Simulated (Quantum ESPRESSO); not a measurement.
# WN2 (P-6m2) in Quantum ESPRESSO: reference runs

Reference runs on WN2: the cell as given and a disturbed copy.

Program: Quantum ESPRESSO 7.5. These are calculated values, not measurements. Logs are shortened: lines on timing, memory, paths and dates and some standing lists are left out, and cuts for length are marked.

**1. The crystal as given**

Symmetry: P-6m2, No. 187, hexagonal system. Conventional cell: a = 2.916 Å, b = 2.916 Å, c = 3.901 Å, α = 90.00°, β = 90.00°, γ = 120.00°. W (site symmetry -6m2) is surrounded by 6 N at 2.09 Å. N (site symmetry 3m) has 1 N at 1.42 Å as nearest neighbours.

The cell comes from a database or a generator and needn't be the stable form of this composition.

**2. Single point, PBE**

Input file pw.in:

```
&CONTROL
  calculation = 'scf'
  prefix = 'pwscf'
  outdir = './tmp'
  pseudo_dir = './pseudo'
  tprnfor = .true.
  tstress = .true.
  disk_io = 'low'
/
&SYSTEM
  ibrav = 0
  nat = 3
  ntyp = 2
  ecutwfc = 60
  ecutrho = 480
  nbnd = 19
  occupations = 'smearing'
  smearing = 'fd'
  degauss = 0.00367493
/
&ELECTRONS
  conv_thr = 6d-10
  electron_maxstep = 120
  mixing_beta = 0.5
/
ATOMIC_SPECIES
W    183.8400 W_pbe_v1.2.uspp.F.UPF
N     14.0070 N.pbe-n-radius_5.UPF
CELL_PARAMETERS angstrom
   2.9164117219    0.0000000000    0.0000000000
  -1.4582058609    2.5256866390    0.0000000000
   0.0000000000    0.0000000000    3.9011087300
ATOMIC_POSITIONS crystal
W      0.6666666667    0.3333333333    0.5000000000
N      0.0000000000    0.0000000000    0.1817509600
N      0.0000000000    0.0000000000    0.8182490400
K_POINTS automatic
10 10 7 0 0 0
```

Input file pp_density.in:

```
&INPUTPP
  prefix = 'pwscf'
  outdir = './tmp'
  filplot = 'density.dat'
  plot_num = 0
/
&PLOT
  nfile = 1
  filepp(1) = 'density.dat'
  iflag = 3
  output_format = 6
  fileout = 'density.cube'
/
```

Input file pp_potential.in:

```
&INPUTPP
  prefix = 'pwscf'
  outdir = './tmp'
  filplot = 'potential.dat'
  plot_num = 11
/
&PLOT
  nfile = 1
  filepp(1) = 'potential.dat'
  iflag = 3
  output_format = 6
  fileout = 'potential.cube'
/
```

Potentials or basis: SSSP 1.3 efficiency PBE.

Command:

```console
$ OMP_NUM_THREADS=1 pw.x -in pw.in > pw.out
$ OMP_NUM_THREADS=1 pp.x -in pp_density.in > pp_density.out
$ OMP_NUM_THREADS=1 pp.x -in pp_potential.in > pp_potential.out
```

pw.out:

```text
This program is part of the open-source Quantum ESPRESSO suite
     for quantum simulation of materials; please cite
         "P. Giannozzi et al., J. Phys.:Condens. Matter 21 395502 (2009);
         "P. Giannozzi et al., J. Phys.:Condens. Matter 29 465901 (2017);
         "P. Giannozzi et al., J. Chem. Phys. 152 154105 (2020);
     in publications or presentations arising from this work. More details at

     Message from routine setup:
     using ibrav=0 with symmetry is DISCOURAGED, use correct ibrav instead

     G-vector sticks info
     --------------------
     sticks:   dense  smooth     PW     G-vecs:    dense   smooth      PW
     Sum        1003     499    151                34329    12187    2043

     Using Slab Decomposition

     bravais-lattice index     =            0
     lattice parameter (alat)  =       5.5112  a.u.
     unit-cell volume          =     193.9157 (a.u.)^3
     number of atoms/cell      =            3
     number of atomic types    =            2
     number of electrons       =        24.00
     number of Kohn-Sham states=           19
     kinetic-energy cutoff     =      60.0000  Ry
     charge density cutoff     =     480.0000  Ry
     scf convergence threshold =      6.0E-10
     mixing beta               =       0.5000
     number of iterations used =            8  plain     mixing
     Exchange-correlation= PBE
                           (   1   4   3   4   0   0   0)

     celldm(1)=   5.511219  celldm(2)=   0.000000  celldm(3)=   0.000000
     celldm(4)=   0.000000  celldm(5)=   0.000000  celldm(6)=   0.000000

     crystal axes: (cart. coord. in units of alat)
               a(1) = (   1.000000   0.000000   0.000000 )
               a(2) = (  -0.500000   0.866025   0.000000 )
               a(3) = (   0.000000   0.000000   1.337640 )

     reciprocal axes: (cart. coord. in units 2 pi/alat)
               b(1) = (  1.000000  0.577350 -0.000000 )
               b(2) = (  0.000000  1.154701  0.000000 )
               b(3) = (  0.000000 -0.000000  0.747585 )

     PseudoPot. # 1 for W  read from file:
     W_pbe_v1.2.uspp.F.UPF
     Pseudo is Ultrasoft + core correction, Zval = 14.0
     Generated by new atomic code, or converted to UPF format
     Using radial grid of  923 points,  8 beta functions with:
                l(1) =   0
                l(2) =   0
                l(3) =   0
                l(4) =   1
                l(5) =   1
                l(6) =   2
                l(7) =   2
                l(8) =   3
     Q(r) pseudized with  6 coefficients,  rinner =    1.350   1.350   1.350
                                                       1.350   1.350   1.350
                                                       1.350

     PseudoPot. # 2 for N  read from file:
     N.pbe-n-radius_5.UPF
     Pseudo is Ultrasoft + core correction, Zval =  5.0
     Generated using "atomic" code by A. Dal Corso  v.5.1
     Using radial grid of 1085 points,  4 beta functions with:
                l(1) =   0
                l(2) =   0
                l(3) =   1
                l(4) =   1
     Q(r) pseudized with 0 coefficients

     atomic species   valence    mass     pseudopotential
     W                14.00   183.84000     W ( 1.00)
     N                 5.00    14.00700     N ( 1.00)

     12 Sym. Ops. (no inversion) found

   Cartesian axes

     site n.     atom                  positions (alat units)
         1        W      tau(   1) = (   0.5000000   0.2886751   0.6688200  )
         2        N      tau(   2) = (   0.0000000   0.0000000   0.2431173  )
         3        N      tau(   3) = (   0.0000000   0.0000000   1.0945226  )

     number of k points=    56  Fermi-Dirac smearing, width (Ry)=  0.0037
                       cart. coord. in units 2pi/alat
        k(    1) = (   0.0000000   0.0000000   0.0000000), wk =   0.0028571
        k(    2) = (   0.0000000   0.0000000   0.1067979), wk =   0.0057143
        k(    3) = (   0.0000000   0.0000000   0.2135958), wk =   0.0057143
        k(    4) = (   0.0000000   0.0000000   0.3203937), wk =   0.0057143
        k(    5) = (   0.0000000   0.1154701   0.0000000), wk =   0.0171429
        k(    6) = (   0.0000000   0.1154701   0.1067979), wk =   0.0342857
[... 48 lines left out ...]
        k(   55) = (   0.3000000   0.5196152   0.2135958), wk =   0.0342857
        k(   56) = (   0.3000000   0.5196152   0.3203937), wk =   0.0342857

     Dense  grid:    34329 G-vectors     FFT dimensions: (  40,  40,  54)

     Smooth grid:    12187 G-vectors     FFT dimensions: (  27,  27,  40)

     Initial potential from superposition of free atoms

     starting charge      23.8996, renormalised to      24.0000

     negative rho (up, down):  6.399E-02 0.000E+00
     Starting wfcs are   21 randomized atomic wfcs

     Self-consistent Calculation

     iteration #  1     ecut=    60.00 Ry     beta= 0.50
     Davidson diagonalization with overlap
     ethr =  1.00E-02,  avg # of iterations =  3.4

     negative rho (up, down):  6.566E-02 0.000E+00
[... 67 lines left out ...]
     iteration #  9     ecut=    60.00 Ry     beta= 0.50
     Davidson diagonalization with overlap
     ethr =  3.32E-11,  avg # of iterations =  4.1

     negative rho (up, down):  6.900E-02 0.000E+00

     End of self-consistent calculation

          k = 0.0000 0.0000 0.0000 (  1507 PWs)   bands (ev):

   -57.0731 -21.2833 -21.0664 -21.0664  -3.0024   5.7289   6.4951  11.6262
    11.6262  15.6048  15.6048  16.5736  19.0758  19.0758  21.2443  22.0098
    22.0098  26.2644  31.9649
[... 111 lines left out ...]
   -57.0203 -21.8216 -21.2356 -21.1619  -1.6937   3.6651   9.3983  10.9349
    11.2759  12.4239  15.9796  16.1346  20.4531  21.4689  21.8331  22.4952
    24.3233  28.1578  30.1144

          k = 0.0000-0.5774 0.0000 (  1518 PWs)   bands (ev):

   -57.0150 -21.9035 -21.2555 -21.1230  -1.5987   4.6322   7.5378   9.2027
    12.7274  13.7975  14.5743  15.4656  20.8785  21.1253  23.0547  25.0305
    26.5497  27.0999  29.2509

          k = 0.0000-0.5774 0.1068 (  1522 PWs)   bands (ev):

   -57.0149 -21.9022 -21.2551 -21.1273  -1.6089   4.3900   8.0907   9.2209
    12.1522  14.3365  14.5583  15.4835  20.9962  21.1573  22.8671  24.5944
    25.8247  26.8768  30.2246

          k = 0.0000-0.5774 0.2136 (  1526 PWs)   bands (ev):

   -57.0148 -21.8992 -21.2540 -21.1371  -1.6340   4.0183   9.0960   9.4905
    11.5061  13.6290  15.5774  15.6797  21.2576  21.2677  22.4411  23.5849
    24.1540  27.5479  31.0295

          k = 0.0000-0.5774 0.3204 (  1528 PWs)   bands (ev):

   -57.0147 -21.8968 -21.2532 -21.1450  -1.6563   3.8094   9.1862  10.8379
    11.1576  12.5464  15.7192  16.4945  21.4805  21.4971  21.9945  22.5978
    23.2133  28.0023  30.8076

          k = 0.1000 0.1732 0.0000 (  1515 PWs)   bands (ev):
[... 187 lines left out ...]
   -57.0085 -21.7302 -21.5416 -21.1263  -1.5918   4.1382   9.0263  10.2048
    11.4476  13.4725  14.6808  17.4484  19.0239  20.2018  22.3013  23.2094
    26.4616  29.0337  29.7464

     the Fermi energy is    18.2193 ev

!    total energy              =    -199.58475110 Ry
     estimated scf accuracy    <          4.3E-10 Ry
     smearing contrib. (-TS)   =      -0.00000000 Ry
     internal energy E=F+TS    =    -199.58475110 Ry

     The total energy is F=E-TS. E is the sum of the following terms:
     one-electron contribution =     -22.80552259 Ry
     hartree contribution      =      26.44364259 Ry
     xc contribution           =     -52.20243545 Ry
     ewald contribution        =    -151.02043565 Ry

     convergence has been achieved in   9 iterations

     negative rho (up, down):  6.900E-02 0.000E+00

     Forces acting on atoms (cartesian axes, Ry/au):

     atom    1 type  1   force =     0.00000000    0.00000000    0.00000000
     atom    2 type  2   force =     0.00000000    0.00000000   -0.00614072
     atom    3 type  2   force =     0.00000000    0.00000000    0.00614072

     Total force =     0.008684     Total SCF correction =     0.000001

     Computing stress (Cartesian axis) and pressure

     negative rho (up, down):  6.900E-02 0.000E+00
          total   stress  (Ry/bohr**3)                   (kbar)     P=       36.40
   0.00023758  -0.00000000   0.00000000           34.95       -0.00        0.00
  -0.00000000   0.00023758   0.00000000           -0.00       34.95        0.00
   0.00000000   0.00000000   0.00026722            0.00        0.00       39.31

=------------------------------------------------------------------------------=
   JOB DONE.
=------------------------------------------------------------------------------=
```

pp_potential.out:

```text
This program is part of the open-source Quantum ESPRESSO suite
     for quantum simulation of materials; please cite
         "P. Giannozzi et al., J. Phys.:Condens. Matter 21 395502 (2009);
         "P. Giannozzi et al., J. Phys.:Condens. Matter 29 465901 (2017);
         "P. Giannozzi et al., J. Chem. Phys. 152 154105 (2020);
     in publications or presentations arising from this work. More details at

     IMPORTANT: XC functional enforced from input :
     Exchange-correlation= PBE
                           (   1   4   3   4   0   0   0)
     Any further DFT definition will be discarded
     Please, verify this is what you really want

     G-vector sticks info
     --------------------
     sticks:   dense  smooth     PW     G-vecs:    dense   smooth      PW
     Sum        1003     499    151                34329    12187    2043

     Using Slab Decomposition

     negative rho (up, down):  6.900E-02 0.000E+00

     Calling punch_plot, plot_num =  11
     Writing data to file  potential.dat
     Reading data from file  potential.dat

     Writing data to be plotted to file potential.cube
     Plot Type: 3D                     Output format: Gaussian cube

=------------------------------------------------------------------------------=
   JOB DONE.
=------------------------------------------------------------------------------=
```

Run time: 36 s. Hardware: 1 thread of Arm Neoverse V1, shared host; peak memory 0.29 GiB.

What came out:

* Free energy: -2715.4889 eV
* Pressure: 3.6 GPa
* Largest force: 0.158 eV/Å
* Band gap on the k mesh: 1.58 eV, direct

Forces in eV/Å, atoms in the order of the input:
```
W    0.000  0.000  0.000
N    0.000  0.000 -0.158
N    0.000  0.000  0.158
```

Stress tensor (GPa, compression positive):
```
3.49 0.00 0.00
0.00 3.49 0.00
0.00 0.00 3.93
```

Caveat: spin-orbit coupling is left out, which moves the levels of the heavy elements; an odd mesh through Γ misses points on the zone boundary, where band edges often lie. A hybrid or GW would open this gap; PBE tends to underestimate it.

(Continued in part 2 of 2.)
